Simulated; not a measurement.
**Levels of theory for HgI2 (Cmc2_1)**

All numbers come from an electronic-structure code. Calculated for a static, non-magnetic cell.

A 6-atom cell of HgI2 started from a crystallographic database, relaxed with r2SCAN+rVV10. It is orthorhombic, Cmc2_1 (No. 36); conventional cell a = 4.594 Å, b = 7.444 Å, c = 13.772 Å, 39.24 Å³ an atom. Hg has 2 I at 2.66 Å; I has 1 Hg at 2.66 Å.

```
Hg I
1.0
     2.29685   -3.72182    0.00000
     2.29685    3.72182    0.00000
     0.00000    0.00000   13.77228
Hg I
2 4
Direct
  0.34714 0.65286 0.99601
  0.65286 0.34714 0.49601
  0.08844 0.91156 0.86253
  0.91156 0.08844 0.36253
  0.60504 0.39496 0.12966
  0.39496 0.60504 0.62966
```

Relaxed lattice by functional, symmetry kept:

| functional | k mesh | a (Å) | b (Å) | c (Å) | volume (Å³/atom) |
| --- | --- | --- | --- | --- | --- |
| PBE-D3(BJ) | 6×6×2 | 4.564 | 7.489 | 13.573 | 38.66 |
| r2SCAN+rVV10 | 6×6×2 | 4.594 | 7.444 | 13.772 | 39.24 |
| PBE-D4 | 6×6×2 | 4.537 | 7.488 | 13.553 | 38.37 |

On this one geometry the levels give:

| level | k mesh | gap (eV) | kind | edges | least direct gap (eV) |
| --- | --- | --- | --- | --- | --- |
| LDA | 6×6×2 | 1.69 | indirect | Γ–Z (0.67) → Y | 1.89 |
| PBE | 6×6×2 | 1.82 | indirect | Γ–Z (0.70) → Y | 2.03 |
| PBE+SOC | 6×6×2 | 1.60 | indirect | Γ–Z (0.67) → Y | 1.76 |
| r2SCAN | 6×6×2 | 2.10 | indirect | Γ–Z (0.67) → Y | 2.33 |
| HSE06 | 4×4×2 | 2.72 | indirect | Γ–Z (0.67) → Y | 2.99 |
| DDH-PBE0 | 4×4×2 | 2.96 | indirect | Γ–Z (0.67) → Y | 3.23 |
| PBE0 | 4×4×2 | 3.41 | indirect | Γ–Z (0.67) → Y | 3.69 |
| r2SCAN0 | 4×4×2 | 3.58 | indirect | Γ–Z (0.67) → Y | 3.86 |
| G0W0@PBE (702 empty bands, 120 eV, 4×4×2) | 4×4×2 | 3.00 | – | Z → Y (mesh) | – |

PBE: smearing of 0.02 eV; the others have fixed occupations.
Wave cutoffs: 420 eV, 500 eV (r2SCAN, r2SCAN0).
Points off the special ones are mesh points or PBE's searched band edges, reused at the other levels.
The G0W0 gap is PBE's gap over the path plus the quasiparticle shift read on the mesh. G0W0 here is at a finite number of bands, screening cutoff and k mesh, not at the basis limit.

HSE06 gives an indirect gap of 2.72 eV, from Γ–Z (0.67 of the way from Γ) to Y; the least direct gap is 2.99 eV at Y. Spin-orbit coupling changes the PBE gap by -0.22 eV, to 1.60 eV.

r2SCAN covers 31 % of the step from PBE to HSE06. For gaps to 0.1 eV, spin-orbit coupling (up to 0.27 eV here) has to be included. All these functionals give a gap of the same kind, indirect.

PBE (ground state on 6×6×2): The electronic dielectric tensor ε∞ is 4.55, 6.15 and 5.89 along x, y and z. Born charges, averaged over directions: Hg +2.00, I -1.07 to -0.94 e.

Only the levels marked +SOC include spin-orbit coupling.

The meshes of the hybrids are coarse, so their gaps aren't converged to the digits shown.

With a shallow d shell on the cation, G0W0 converges slowly in bands and cutoff, so these values are in doubt.

Cost: 7 of the runs behind this (inputs of 6 atoms) took 20 s to 5.9 min of wall time each (median 68 s), on 2 threads (processor not recorded). Among them: LDA single point, 20 s; r2SCAN single point, 40 s; PBE band structure, 42 s; PBE-D3(BJ) relaxation, 68 s; PBE-D4 relaxation, 71 s; r2SCAN+rVV10 relaxation, 4.6 min. Launch command: `dft run input.yaml --threads 2 --pin off --max-ram 29491MiB --backend cpu --events-out ev --progress --plain --runs-dir out`. The times give a sense of scale, and aren't a controlled comparison. The program was a development build.
